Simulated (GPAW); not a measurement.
A run of GPAW 26.7.0 is set up as follows.

File run.py:

```python
from ase.io import read
from gpaw import PW
from gpaw.dft import DFT

atoms = read('HgSe.cif')

dft = DFT(atoms,
          mode=PW(600),
          xc='PBE',
          kpts={'size': (8, 8, 8), 'gamma': True},
          occupations={'name': 'fermi-dirac', 'width': 0.05},
          nbands=18,
          convergence={'density': 1e-05, 'energy': 1e-05},
          maxiter=150,
          txt='gpaw.txt')
print(f'Energy: {dft.calculate_energy():.6f} eV')
print('Forces (eV/A):')
print(dft.calculate_forces().round(4))
print('Stress (eV/A^3):', dft.calculate_stress().round(6))
dft.write_gpw_file('gs.gpw')
```

File HgSe.cif:

```cif
data_HgSe
_cell_length_a 4.10774168
_cell_length_b 4.10774168
_cell_length_c 4.10774168
_cell_angle_alpha 60.00000000
_cell_angle_beta 60.00000000
_cell_angle_gamma 60.00000000
_space_group_name_H-M_alt 'P1'
_space_group_name_Hall 'P 1'
_space_group_IT_number 1
loop_
_space_group_symop_operation_xyz
'x,y,z'
loop_
_atom_site_label
_atom_site_type_symbol
_atom_site_symmetry_multiplicity
_atom_site_Wyckoff_symbol
_atom_site_fract_x
_atom_site_fract_y
_atom_site_fract_z
_atom_site_occupancy
Hg1 Hg 1 a 0.0000000000 0.0000000000 0.0000000000 1
Se1 Se 1 a 0.5000000000 0.5000000000 0.5000000000 1
```

Potentials or basis: GPAW PAW data sets (gpaw-data 1.2.1), pw.

Command:

```console
$ OMP_NUM_THREADS=1 python run.py
```

Q: Predict the band gap on the k mesh.

A: None (metal or under the smearing width).

Q: Predict the pressure.

A: -0.1 GPa.

Spin-orbit coupling is left out, which matters for the levels of Hg.

The PBE single point behind this (2 atoms in its input) took 14 s on one thread of Arm Neoverse V2. The host was shared with other jobs, which can slow a run.
